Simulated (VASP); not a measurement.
# CeH3: equation of state with PBE

The system is CeH3.

```xyz
4
Lattice="-1.8148 1.8148 3.0245 1.8148 -1.8148 3.0245 1.8148 1.8148 -3.0245" Properties=species:S:1:pos:R:3 pbc="T T T"
Ce    0.0000    0.0000    0.0000
H     0.0000    0.0000    3.0245
H     1.8148    0.0000    1.5122
H     0.0000    1.8148    1.5122
```

The cell comes from a database or a generator and needn't be the stable form of this composition.

```yaml
Program: VASP 6.6.1
Task: equation of state
Functional: PBE
Potentials_or_basis: VASP PAW PBE potentials, release 64 (Ce, H)
Cutoff: 520 eV
k_mesh: 10 × 10 × 10
Occupations: fermi-dirac, width 0.05 eV
Spin: collinear spin, ferromagnetic start
Starting_moments: "[1.0, 0.0, 0.0, 0.0] μB"
Further_INCAR_settings: ALGO = Normal; EDIFF = 1e-07; NBANDS = 20
```

```json
{"Equilibrium volume": "9.98 Å³/atom", "Bulk modulus at fixed shape and positions": "75 GPa", "Pressure derivative of the bulk modulus": "3.6"}
```

Energy against volume, from the lowest point:
```tsv
volume (Å³/atom)	energy (meV/atom)
9.364	9.77
9.563	4.33
9.762	1.15
9.962	0.00
10.161	0.73
10.360	3.15
10.559	7.15
```

All runs of the series together: 50 min on 1 thread of AMD EPYC 7R43 64-Core Processor (Zen 3), on a shared host.

Caveat: the magnetic or orbital state may not be the lowest; the cell was scaled at fixed shape and fractional positions, which overstates the stiffness of a crystal with free parameters, most of all of layers and chains; without U or exact exchange the f levels are misplaced, which can close gaps and shift moments and volumes. The state reached can hang on the start; a lower one may exist.
